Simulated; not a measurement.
A run of the program:

Contents of input.yaml:

```yaml
crystal:
  lattice:
    - [2.97, 0.0, 0.0]
    - [-1.485, 2.5720954492, 0.0]
    - [0.0, 0.0, 3.07]
  atoms:
    - { symbol: Cr, position: [0.009856, 0.0203, 0.002822], spin: 3.0 }
    - { symbol: B, position: [0.667414, 0.341165, 0.484862] }
    - { symbol: B, position: [0.333107, 0.65366, 0.513822] }
kpoints:
  mp_grid: { grid: [10, 10, 9] }
scf:
  occupations: { method: fermi_dirac, width: 0.05 }
hamiltonian:
  xc: pbe
  pseudopotentials: { kind: all_electron, lapw: { basis_error: 0.001 } }
magnetization:
  spin_polarized: true
output:
  forces: true
  stress: true
  eigenvalues: true
  populations: true
```

Potentials or basis: all-electron LAPW, scalar-relativistic.

Command:

```sh
$ dft run input.yaml --threads 4 --pin off --max-ram 12288MiB --backend cpu --events-out ev --progress --plain --runs-dir out
```

Hardware: 4 threads of Arm Neoverse V1, on a shared host.

Task: Estimate the wall time of this run.

Result: It took 84 s on 4 threads of Arm Neoverse V1, with other jobs on the host, peak memory 1.2 GiB. Counts: scf iterations 12, plane waves 339, k points 452, bands 18.
